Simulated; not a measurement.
Input and command of a calculation (plane waves; scalar-relativistic PAW potentials unless the input names others):

```yaml
crystal:
  lattice:
    - [0.0, 1.02803402, 1.02803402]
    - [1.02803402, 0.0, 1.02803402]
    - [1.02803402, 1.02803402, 0.0]
  atoms:
    - { symbol: Ir, position: [0.0, 0.0, 0.0] }
basis:
  ecutwfc: 420
kpoints:
  mp_grid: { grid: [18, 18, 18] }
hamiltonian:
  xc: pbe
scf:
  occupations: { method: gaussian, width: 0.1 }
  max_iter: 80
output:
  forces: true
  eigenvalues: true
  stress: true
```

```bash
dft run input.yaml --threads 1 --pin off --max-ram 1331MiB --backend cpu --events-out ev --progress --plain --runs-dir out
```

Abridged log:
```
Basis set: ecut = 420 eV, 51 PW (Γ), exchange–correlation on 20×20×20 points (8 copies of the dense FFT grid, shifted against one another)
Bands: 13, of which v1, the nominal top of the filled ones, is band 9 counted from 1 (8 counted from 0)
Symmetry: 48 space group operations
k-points: 195 of 5832
SCF iter   1: F=—  HF=-11660.358155 eV  |F-HF|=—  |Δ(HF+E_count)|=         —  Δρ=4.74e0  dr2=1.09e2  ethr=1.77e-3  ⟨swp⟩=1.0  Hψ=8424  notcnv=0
SCF iter   2: F=—  HF=-11622.871037 eV  |F-HF|=—  |Δ(HF+E_count)|=    3.75e1  Δρ=2.13e0  dr2=1.93e1  ethr=1.77e-3  ⟨swp⟩=3.5  Hψ=7863  notcnv=0  defer=121
SCF iter   3: F=—  HF=-11614.744452 eV  |F-HF|=—  |Δ(HF+E_count)|=    8.13e0  Δρ=1.17e-1  dr2=6.91e-2  ethr=1.77e-3  ⟨swp⟩=3.6  Hψ=6792  notcnv=0  defer=122
SCF iter   4: F=—  HF=-11614.720071 eV  |F-HF|=—  |Δ(HF+E_count)|=   2.44e-2  Δρ=2.12e-2  dr2=2.79e-3  ethr=4.06e-4  ⟨swp⟩=2.5  Hψ=5544  notcnv=0  defer=119
SCF iter   5: F=—  HF=-11614.718574 eV  |F-HF|=—  |Δ(HF+E_count)|=   1.50e-3  Δρ=2.54e-3  dr2=2.58e-5  ethr=1.64e-5  ⟨swp⟩=2.6  Hψ=4235  notcnv=0  defer=119
SCF iter   6: F=—  HF=-11614.718558 eV  |F-HF|=—  |Δ(HF+E_count)|=   1.59e-5  Δρ=1.15e-4  dr2=4.98e-8  ethr=5.88e-10  ⟨swp⟩=5.2  Hψ=14233  notcnv=0
SCF iter   7: F=-11614.718558 eV  HF=-11614.718558 eV  |F-HF|=1.56e-10  |Δ(HF+E_count)|=   3.05e-8  Δρ=5.82e-6  dr2=2.18e-10  ethr=2.93e-10  ⟨swp⟩=3.3  Hψ=7347  notcnv=0
Error: refused after 7 iterations: one_centre_occupation = 4.81e0 (threshold 2.00e0); read on the Ir atom at site 0 (counted from 0), in its partial waves of l = 1. The loop had accepted its state. The figure is how many electrons the atom's PAW partial-wave expansion lays in one spin orbital inside its sphere. Of a state that the partial waves describe, at an atom whose sphere does not reach far into another's, it is at most what a level can hold: about one, and more with the corrected tetrahedra; the threshold leaves room over one. Most likely the run has filled a ghost state, a level that t ...
```

Question: The run was meant for a cell not far from equilibrium. What should be changed?

Answer: The fault is a lattice far too small (lattice vectors times 0.529). Setting it back cures it. The SCF loop closed, but the program refused the state that it reached. A reference run of the cell with lattice vectors 0.0000 1.9427 1.9427; 1.9427 0.0000 1.9427; 1.9427 1.9427 0.0000 Å and the atoms in their places converged with pressure -3.88 GPa, largest force 0.000 eV/Å, no gap on the mesh.

Run times: of two timed runs behind this (1 unconverged or failed), the shorter lasted 2.6 s of wall time and the longer 4.1 s, on one thread (processor not recorded). The program was a development build.
